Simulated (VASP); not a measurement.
Input of a VASP 6.6.1 run:

The input INCAR:

```
PREC = Accurate
ENCUT = 550
EDIFF = 1E-7
ISMEAR = 1
SIGMA = 0.1
LREAL = False
LASPH = True
NELM = 150
ALGO = Fast
ISIF = 2
LWAVE = False
LCHARG = True
ISPIN = 2
MAGMOM = 3 3
LORBIT = 11
LMAXMIX = 4
LDAU = True
LDAUTYPE = 1
LDAUL = 2
LDAUU = 4
LDAUJ = 0.5
LDAUPRINT = 1
GGA = RE
LELF = True
```

File KPOINTS:

```
regular mesh
0
Gamma
  12 12 7
```

The input POSCAR:

```
Fe
1.0
    2.4341575853      0.0000000000      0.0000000000
   -1.2170787927      2.1080423057      0.0000000000
    0.0000000000      0.0000000000      3.8419344700
Fe
2
Cartesian
    1.2170787928      0.7026807685      2.8814508525
   -0.0000000002      1.4053615372      0.9604836175
```

Potentials or basis: VASP PAW PBE potentials, release 64 (Fe_GW).

Run with:

```sh
$ cat potpaw_PBE.64/Fe_GW/POTCAR > POTCAR
$ mpirun -np 1 vasp_std > vasp.out
```

Question: Estimate the site moments.

Answer: Fe +2.94 μB.

Question: Predict the pressure.

Answer: 69.0 GPa.

Question: Predict the net moment.

Answer: 5.49 μB per cell.

Eigenvalues of the final occupation matrices:
```tsv
site	spin	trace	eigenvalues
site 1 d	1	4.81	0.94 0.97 0.97 0.97 0.97
site 1 d	2	1.78	0.19 0.19 0.35 0.35 0.70
site 2 d	1	4.81	0.94 0.97 0.97 0.97 0.97
site 2 d	2	1.78	0.19 0.19 0.35 0.35 0.70
```

Caveat: the pressure on the cell as given is tens of GPa; the PAW data sets were made with another functional, which shifts forces and pressure a little; the U is typed as a test and isn't derived for this compound. The state reached can hang on the start; a lower one may exist.

The VASP run behind this (2 atoms in its input) took 1.8 min of wall time on one MPI rank of Intel Xeon Platinum 8259CL (Skylake/Cascade Lake). The host was shared, so the time is rough.
